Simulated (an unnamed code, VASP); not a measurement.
**One calculation of HgS, two programs**

POSCAR

```
HgS
1.0
    0.0000000000      2.9258500000      2.9258500000
    2.9258500000      0.0000000000      2.9258500000
    2.9258500000      2.9258500000      0.0000000000
Hg S
1 1
Direct
    0.0000000000      0.0000000000      0.0000000000
    0.7500000000      0.7500000000      0.7500000000
```

File INCAR.step1:

```
SYSTEM = HgS
PREC = Accurate ; ENCUT = 600
EDIFF = 1E-5 ; ISMEAR = -1
SIGMA = 0.05 ; LREAL = .False.
LASPH = .True. ; NELM = 80
ALGO = Normal ; LWAVE = .True.
LCHARG = .False. ; GGA = PE
```

The input INCAR.step2:

```
SYSTEM = HgS
PREC = Accurate ; ENCUT = 600
EDIFF = 1E-7 ; ISMEAR = -1
SIGMA = 0.05 ; LREAL = .False.
LASPH = .True. ; NELM = 80
ALGO = Normal ; ISIF = 3
LWAVE = .False. ; LCHARG = .False.
GGA = PS ; LHFCALC = .True.
AEXX = 0.25 ; PRECFOCK = Normal
IBRION = 2 ; NSW = 60
EDIFFG = -0.01 ; ISTART = 1
```

The input KPOINTS:

```
Automatic mesh
0
Gamma
  4 4 4
  0 0 0
```

input.yaml

```yaml
crystal:
  lattice:
    - [0.0, 2.92585, 2.92585]
    - [2.92585, 0.0, 2.92585]
    - [2.92585, 2.92585, 0.0]
  atoms:
    - { symbol: Hg, position: [0.0, 0.0, 0.0] }
    - { symbol: S, position: [0.75, 0.75, 0.75] }
hamiltonian:
  xc: { exchange: pbesol, correlation: pbesol, exx: { coeff: 0.25 } }
  pseudopotentials: { kind: paw }
kpoints:
  mp_grid: { grid: [4, 4, 4] }
scf:
  occupations: { method: fermi_dirac, width: 0.05 }
output:
  forces: true
  stress: true
  eigenvalues: true
  write_density: true
  write_potential: true
  elf: true
  volumetric_format: npy
relax:
  f_tol: 0.01
  max_steps: 40
  cell: { stress_tol: 0.05 }
```

Measurements of this composition are mostly on another form, of space group No. 152.

Alike in both runs: task relaxation of cell and atoms; functional PBEsol0; k mesh 4 × 4 × 4; occupations fermi-dirac, width 0.05 eV; no spin polarisation.

```csv
,VASP,unnamed code
version,VASP 6.6.1,unnamed code
potentials or method,"VASP PAW PBE potentials, release 64 (Hg, S)",unnamed-code PAW
plane-wave cutoff (eV),600,420
valence electrons in the cell,18,26
```

```csv
,VASP,unnamed code,unnamed code less VASP
"gap on the k mesh at the Fermi level, each at its own relaxed structure (eV)",1.06,1.00,-0.052
relaxed volume (Å³/atom),25.14,25.05,-0.090
relaxed cell length with the largest relative difference (Å),4.143,4.138,-0.0050
```

The two sets of potentials don't hold the same shells in valence.

Caveats: the k mesh is coarse (spacing up to 0.46 Å⁻¹), so the values aren't converged, least of all with exact exchange; spin-orbit coupling is left out, which moves the levels of the heavy elements; the PAW data sets were made with another functional, which shifts forces and pressure a little (VASP); the plane-wave basis is chosen anew once the cell has moved, so the energies of steps on either side of that aren't comparable (unnamed code); the PAW data sets come from PBE, with cores solved anew for the run's functional, which leaves a small shift of forces and pressure (unnamed code). Zero-point motion and thermal expansion aren't in these numbers.

Cost of the runs:

|  | VASP | unnamed code |
| --- | --- | --- |
| wall time | not given | 32 s |
| run on | 1 core | 2 threads |
| processor | Intel Xeon Platinum 8259CL (Skylake/Cascade Lake) | Intel Xeon at 2.7 GHz |
| launch command | `mpirun -np 1 vasp_std > vasp.out` | `dft run input.yaml --threads 2 --pin off --max-ram 5632MiB --backend cpu --events-out ev --progress --plain --runs-dir out` |

Each time is that of a single run on a host shared with other jobs, which can slow it. The unnamed code's time covers its whole relaxation, of 2 steps. The unnamed code was a development build.
